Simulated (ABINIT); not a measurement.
Crystal: CdCl2.

```xyz
3
Lattice="1.9250 1.1114 5.8200 -1.9250 1.1114 5.8200 0.0000 -2.2228 5.8200" Properties=species:S:1:pos:R:3 pbc="T T T"
Cd    0.0000    0.0000    0.0000
Cl    0.0000    0.0000   13.0950
Cl    0.0000    0.0000    4.3650
```

Base run:

```yaml
Program: ABINIT 10.8.3 (patched build)
Functional: PBEsol
Potentials_or_basis: PseudoDojo NC SR PBEsol v0.4.1 standard
Cutoff: 1388 eV
k_mesh: 8 × 8 × 8
Occupations: fermi-dirac, width 0.05 eV
Spin: no spin polarisation
```

Its results: band gap on the k mesh 3.27 eV, indirect (least direct gap 3.48 eV); pressure -1.4 GPa; largest force 0.314 eV/Å.

The run is repeated on the same cell with these changes: functional from PBEsol to r2SCAN; potentials or basis from PseudoDojo NC SR PBEsol v0.4.1 standard to JTH PAW PBE v2.0; cutoff from 1388 eV to 816 eV; valence electrons from 34 to 26. What comes out?

Band gap on the k mesh 4.03 eV, indirect (least direct gap 4.24 eV); pressure -0.2 GPa; largest force 0.199 eV/Å.

Caveats: the cell's inner coordinates are idealised or old, which leaves forces on the atoms; the PAW data sets were made with another functional, which shifts forces and pressure a little (some runs).

A k mesh can miss the band edges.

Wall time of the runs with 3 atoms in the input: r2SCAN band structure, 7.3 min on 4 MPI ranks of AMD EPYC 9R45 (Zen 5); PBEsol single point, 8.6 min on 4 MPI ranks of Intel Xeon Platinum 8375C (Ice Lake). Launch command: `mpirun --bind-to none -np 4 abinit run.abi > log 2>&1`. The times give a sense of scale, and aren't a controlled comparison. The hosts were shared with other jobs, which can slow a run.
